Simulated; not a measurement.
The system is GaAs.

```xyz
2
Lattice="2.6751 0.0000 0.0000 0.0000 5.2695 0.0000 0.0000 0.0000 2.8221" Properties=species:S:1:pos:R:3 pbc="T T T"
As    0.0000    0.0000    0.0017
Ga    0.0000    2.6347    1.8326
```

Measurements of this composition are mostly on another form, of space group No. 216.

Base run:

| Property | Result |
| --- | --- |
| Program | unnamed code |
| Functional | PBE |
| Potentials or basis | built-in PAW |
| Cutoff | 420 eV (not typed: the program's choice for these potentials) |
| k mesh | 7 × 4 × 7 |
| Occupations | fermi-dirac, width 0.05 eV |
| Spin | spin-orbit coupling, no magnetisation |

Its results: band gap on the k mesh none (metal or under the smearing width); pressure 0.1 GPa; largest force 0.010 eV/Å.

Task: The run is repeated on the same cell with these changes: functional from PBE to LDA. What comes out?

Result: Band gap on the k mesh none (metal or under the smearing width); pressure -5.1 GPa; largest force 0.046 eV/Å.

LDA binds more tightly than PBE, so the same cell stands under less pressure.

Caveats: the PAW data sets come from PBE, with cores solved anew for the run's functional, which leaves a small shift of forces and pressure (some runs).

Wall times with 2 atoms in the input: PBE band structure with spin-orbit coupling, 12 s; LDA band structure with spin-orbit coupling, 12 s. They ran on 2 threads of Intel Xeon Platinum 8488C (Sapphire Rapids). The times give a sense of scale, and aren't a controlled comparison. The hosts were shared with other jobs. The program was a development build.
